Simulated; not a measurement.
# LaTe: strain and displacement

```xyz
2
Lattice="0.0000 3.2110 3.2110 3.2110 0.0000 3.2110 3.2110 3.2110 0.0000" Properties=species:S:1:pos:R:3 pbc="T T T"
La    0.0000    0.0000    0.0000
Te    3.2110    3.2110    3.2110
```

Atoms are numbered in the order listed.

The cell is COD entry 1537884, as deposited and not checked against the literature; nothing was relaxed.

No spin–orbit coupling, which matters for the heavy atoms here.

All numbers below come from DFT, PBE, all-electron LAPW, scalar-relativistic.

Numerical set-up: a Γ-centred 11×11×11 k mesh, Fermi–Dirac smearing of 0.03 eV, basis error target 0.5 meV/atom, no spin polarisation.

The unchanged cell is at 1.81 GPa.

In a metal, stresses and small energies carry noise from the k mesh.

x, y and z are the Cartesian axes of the cell as listed; fractional coordinates follow a strain, and an engineering shear is twice the off-diagonal strain component.

With z strained by +3 % at fixed volume: energy change +19 meV/atom; stress change (xx, yy, zz, yz, xz, xy) 2.31, 2.31, -3.65, 0.00, 0.00, 0.00 GPa, compression positive.

With this change (z strained by -1.5 % at fixed volume), what becomes of the energy and stress?

Energy change +5 meV/atom; stress change (xx, yy, zz, yz, xz, xy) -1.06, -1.06, 2.39, 0.00, 0.00, 0.00 GPa, compression positive.

With this change (atom 2 (Te) moved by (0.0000, 0.0000, 0.2000) Å), what becomes of the energy and stress and forces?

Energy change +60 meV/atom; stress change (xx, yy, zz, yz, xz, xy) -0.09, -0.09, 2.75, 0.00, 0.00, 0.00 GPa, compression positive; change of the force on Te2 (0.000, 0.000, -1.238) eV/Å.

What force constant does this one finite step give for Te2 along its displacement (all its periodic images move with it)?

k = −ΔF·u/|u|² = 6.19 eV/Å², so the force pulls the atom back.

Time and hardware: 4 timed runs behind this (inputs of 2 atoms) needed 24 to 40 s of wall time each, on one thread (processor not recorded). The program was a development build.
